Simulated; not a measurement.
Relaxed (101) slab cut from Ti (space group P6_3/mmc (No. 194)); the slab's formula is Ti, its outer planes Ti (top) and Ti (bottom):

```yaml
crystal:
  lattice:
    - [2.90044, 0.00000, 0.00000]
    - [-1.45022, 5.23322, 0.00000]
    - [0.00000, 0.00000, 25.65070]
  atoms:
    - { symbol: Ti, position: [0.48230, 0.97008, 0.32495] }
    - { symbol: Ti, position: [0.75675, 0.51499, 0.33942] }
    - { symbol: Ti, position: [0.08946, 0.18364, 0.40599] }
    - { symbol: Ti, position: [0.36278, 0.72504, 0.42079] }
    - { symbol: Ti, position: [0.71055, 0.42205, 0.49344] }
    - { symbol: Ti, position: [0.98060, 0.96025, 0.50656] }
    - { symbol: Ti, position: [0.32837, 0.65726, 0.57921] }
    - { symbol: Ti, position: [0.60168, 0.19865, 0.59401] }
    - { symbol: Ti, position: [0.93440, 0.86731, 0.66058] }
    - { symbol: Ti, position: [0.20885, 0.41221, 0.67504] }
```

These are results of DFT PBEsol, scalar-relativistic, plane waves, PAW, not measurements. Plane waves to 420 eV, a k mesh through Γ of 12×7×1 on the computed 10-atom cell and Gaussian smearing (0.10 eV); no spin polarisation. The cell repeats along c with a dipole correction in the vacuum.

The potential is the smooth part; its values at the atoms depend on the PAW datasets.

Problem. How does the plane-averaged electrostatic potential energy of an electron run along c, counted from the Fermi level?

Solution. (z (Å), V (eV)): (3.42, 4.11), (3.71, 4.11), (3.99, 4.11), (4.28, 4.10), (4.56, 4.10), (4.85, 4.09), (5.13, 4.08), (5.42, 4.05), (5.70, 4.00), (5.99, 3.91), (6.27, 3.74), (6.56, 3.42), (6.84, 2.85), (7.13, 1.83), (7.41, -0.03), (7.70, -3.40), (7.98, -7.62), (8.27, -10.91), (8.55, -11.85), (8.84, -10.19), (9.12, -6.61), (9.41, -3.44), (9.69, -3.29), (9.98, -6.25), (10.26, -9.87), (10.55, -11.72), (10.83, -10.92), (11.12, -7.74), (11.40, -3.87), (11.69, -1.77), (11.97, -3.19), (12.26, -7.01), (12.54, -10.62), (12.83, -11.99), (13.11, -10.62), (13.40, -7.01), (13.68, -3.19), (13.97, -1.77), (14.25, -3.87), (14.54, -7.74), (14.82, -10.92), (15.11, -11.72), (15.39, -9.87), (15.68, -6.25), (15.96, -3.29), (16.25, -3.44), (16.53, -6.61), (16.82, -10.19), (17.10, -11.85), (17.39, -10.91), (17.67, -7.62), (17.96, -3.40), (18.24, -0.03), (18.53, 1.83), (18.81, 2.85), (19.10, 3.42), (19.38, 3.74), (19.67, 3.91), (19.95, 4.00), (20.24, 4.05), (20.52, 4.08), (20.81, 4.09), (21.09, 4.10), (21.38, 4.10), (21.66, 4.11), (21.95, 4.11), (22.23, 4.11)

The vacuum level lies 4.11 eV above the Fermi level.

Cost: 1 run of about 16 core-minutes, on AMD EPYC 9R45 (Zen 5) (shared hosts).